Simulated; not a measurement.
# GeSe2 (I-42d): equation of state

Aim: energy against volume of GeSe2 in PBE, for its equilibrium volume and stiffness.

All numbers are computed with an electronic-structure code; they aren't measurements. Logs are shortened: lines on timing, memory, paths and dates and some standing lists are left out, and cuts for length are marked.

### Step 1. The crystal as given

It takes space group I-42d (No. 122, tetragonal). Conventional cell: a = 5.937 Å, b = 5.937 Å, c = 9.571 Å, α = 90.00°, β = 90.00°, γ = 90.00°. Se (site symmetry 2) is surrounded by 2 Ge at 2.37 Å. Ge (site symmetry -4) is surrounded by 4 Se at 2.37 Å.

The cell comes from a database or a generator and needn't be the stable form of this composition.

### Step 2. Equation of state, PBE

Potentials or basis: all-electron LAPW, scalar-relativistic.

No new run: the results of the series are fitted here.

What came out:

```yaml
Equilibrium_volume: 29.22 Å³/atom
Bulk_modulus_at_fixed_shape_and_positions: 49 GPa
Pressure_derivative_of_the_bulk_modulus: 4.6
```

Energy against volume, from the lowest point:
```tsv
volume (Å³/atom)	energy (meV/atom)
26.424	49.01
26.986	30.07
27.548	16.19
28.111	6.85
28.673	1.59
29.235	0.00
29.797	1.67
```

Caveat: the cell was scaled at fixed shape and fractional positions, which overstates the stiffness of a crystal with free parameters, most of all of layers and chains.

Run time: the PBE equation of state behind this (6 atoms in its input) took 11 min of wall time on 4 threads of Arm Neoverse V1. The host was shared, and the program was a development build.
